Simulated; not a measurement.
**Relaxing P₂W**

The calculation used an electronic-structure code, DFT PBEsol, scalar-relativistic, plane waves, PAW. Run with 420 eV cutoff, 6×12×6 k-mesh, Gaussian smearing of 0.10 eV, no spin polarisation.

What was changed: equal strain along all axes, cell held, atoms relaxed: +1.0 %.

Spin–orbit coupling is left out, which can shift energies with elements as heavy as these.

Command:

```bash
dft run input.yaml --threads 1 --pin off --max-ram 2560MiB --backend cpu --events-out ev --progress --plain --runs-dir out
```

Input:

```yaml
crystal:
  lattice:
    - [8.5410170504, 0.0, 0.0]
    - [0.0, 3.1786744933, 0.0]
    - [-3.6740019381, 0.0, 6.5669059445]
  atoms:
    - { symbol: P, position: [0.6385640618, 0.5, 0.0246066338] }
    - { symbol: P, position: [0.3614359382, 0.5, 0.9753933662] }
    - { symbol: P, position: [0.1012281467, 0.5, 0.3994160854] }
    - { symbol: P, position: [0.8987718533, 0.5, 0.6005839146] }
    - { symbol: P, position: [0.1385640618, 0.0, 0.0246066338] }
    - { symbol: P, position: [0.8614359382, 0.0, 0.9753933662] }
    - { symbol: P, position: [0.6012281467, 0.0, 0.3994160854] }
    - { symbol: P, position: [0.3987718533, 0.0, 0.6005839146] }
    - { symbol: W, position: [0.8424010794, 0.0, 0.2938110999] }
    - { symbol: W, position: [0.1575989206, 0.0, 0.7061889001] }
    - { symbol: W, position: [0.3424010794, 0.5, 0.2938110999] }
    - { symbol: W, position: [0.6575989206, 0.5, 0.7061889001] }
basis:
  ecutwfc: 420
kpoints:
  mp_grid: { grid: [6, 12, 6] }
hamiltonian:
  xc: pbesol
scf:
  occupations: { method: gaussian, width: 0.1 }
output:
  forces: true
  stress: true
  eigenvalues: true
relax:
  adjacent_minimum: "off"
  f_tol: 0.008
  max_steps: 40
```

F is the free energy.

Steps:

```csv
step,F − F(1) (eV),largest force component (eV/Å)
1,0.0000,0.163
2,-0.0039,0.060
3,-0.0043,0.019
4,-0.0043,0.005
```

Relaxed structure:

```xyz
12
Lattice="8.5410 0.0000 0.0000 0.0000 3.1787 0.0000 -3.6740 0.0000 6.5669" Properties=species:S:1:pos:R:3 pbc="T T T"
P     5.3662    1.5893    0.1648
P    -0.4992    1.5893    6.4021
P    -0.6119    1.5893    2.6256
P     5.4789    1.5893    3.9413
P     1.0957    0.0000    0.1648
P     3.7713    0.0000    6.4021
P     3.6586    0.0000    2.6256
P     1.2084    0.0000    3.9413
W     6.1171    0.0000    1.9287
W    -1.2501    0.0000    4.6382
W     1.8466    1.5893    1.9287
W     3.0204    1.5893    4.6382
```

It takes space group C2/m (No. 12, monoclinic). Conventional cell: a = 8.541 Å, b = 3.179 Å, c = 7.525 Å, α = 90.00°, β = 119.23°, γ = 90.00°. Around P (site symmetry m) lie 1 P at 2.22 Å and 3 W at 2.48 to 2.49 Å. P (site symmetry m) has 5 W at 2.51 to 2.64 Å and 3 P at 2.75 to 2.78 Å as nearest neighbours. W (site symmetry m) is surrounded by 8 P at 2.48 to 2.64 Å.

The run converged. It took 4.5 min on 1 thread of Intel(R) Xeon(R) Platinum 8175M CPU @ 2.50GHz (Skylake/Cascade Lake), with other jobs on the host, peak memory 1.2 GiB.